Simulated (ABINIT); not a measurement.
BN in ABINIT: the effect of target pressure

The system is BN.

```
CELL_PARAMETERS angstrom
2.49824 0.00000 0.00000
-1.24912 2.16354 0.00000
0.00000 0.00000 6.63570
ATOMIC_POSITIONS crystal
N 0.66667 0.33333 0.25000
N 0.33333 0.66667 0.75000
B 0.66667 0.33333 0.75000
B 0.33333 0.66667 0.25000
```

Alike in all runs:

```yaml
Program: ABINIT 10.8.3 (patched build)
Task: relaxation of cell and atoms
Functional: PBE
Potentials_or_basis: JTH PAW PBE v2.0
Cutoff: 707 eV
k_mesh: 12 × 12 × 4
Occupations: fermi-dirac, width 0.05 eV
Spin: no spin polarisation
```

Each run relaxes the cell or the atoms first.

Q: One run gave: relaxed volume 6.80 Å³/atom; gap on the mesh 3.86 eV. Which target pressure did it use?
A. 10 GPa
B. 5 GPa
C. 30 GPa
D. 20 GPa

A: C.

```csv
target pressure,relaxed volume (Å³/atom),gap on the mesh (eV)
5 GPa,8.62,4.17
10 GPa,7.97,4.09
20 GPa,7.25,3.94
30 GPa,6.80,3.86
```

Caveats: this functional lacks dispersion, which binds the layers, so the pressure and a relaxed spacing across them are unreliable; the atomic spheres overlap; the volume moved by over 15 % (some runs).

A k mesh can miss the band edges.

Run times: 4 timed runs behind this (PBE cell relaxation; inputs of 4 atoms) took 3.4 to 4.9 min of wall time each, on one thread of Arm Neoverse V1. Launch command: `abinit run.abi > log 2>&1`. The hosts were shared, so the times are rough.
